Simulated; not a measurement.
**Point defect: Y on an Al site in Ti$_{3}$Al**

The calculation used DFT PBE, scalar-relativistic, plane waves, PAW. Settings: 420 eV cutoff, 4×4×4 k-mesh, shifted by half a step, Gaussian smearing of 0.10 eV, no spin polarisation.

Host crystal, relaxed:

```xyz
8
Lattice="5.7553 0.0000 0.0000 -2.8777 4.9843 0.0000 0.0000 0.0000 4.6541" Properties=species:S:1:pos:R:3 pbc="T T T"
Ti    4.2896    0.8463    1.1635
Ti    1.4119    4.1380    3.4906
Ti    2.8777    3.2917    1.1635
Ti   -1.4119    4.1380    3.4906
Ti    1.4658    0.8463    1.1635
Ti    0.0000    1.6925    3.4906
Al    0.0000    3.3228    1.1635
Al    2.8777    1.6614    3.4906
```

Supercell of 24 atoms, rows in host cell vectors: -1 -1 1; 1 0 1; 0 1 1. Atoms relax at the host's cell, keeping the symmetry that the supercell leaves at the site. The cell is small, so energies carry finite-size errors of tenths of an eV. The host is a metal. Atoms are taken from and returned to the elements' standard states.

Defect: Y on an Al site at (0.333, 0.667, 0.250) of the host cell.

Problem. What is the formation energy of the neutral defect?

Solution. 2.99 eV.

Problem. Does the neutral defect carry a moment, and how do its surroundings relax?

Solution. The neutral run had no spin polarisation, so a moment wasn't tested. The nearest neighbours before are 6 Ti at 2.84 Å, 6 Ti at 2.88 Å; after relaxation the atoms near the site are 6 Ti at 2.93 Å, 6 Ti at 2.97 Å; the largest move is 0.09 Å.

Timing: 5 of the runs behind this needed 1.9 s to 3 min of wall time each (median 7.2 s), on 1 to 4 threads of Arm Neoverse V1 or Arm Neoverse V2 (where recorded). Among them: PBE single point, 9.1 s on 4 threads; PBE relaxation, 3 min on 4 threads. This isn't a like-for-like benchmark. Some machines were shared with other jobs. The program was a development build.
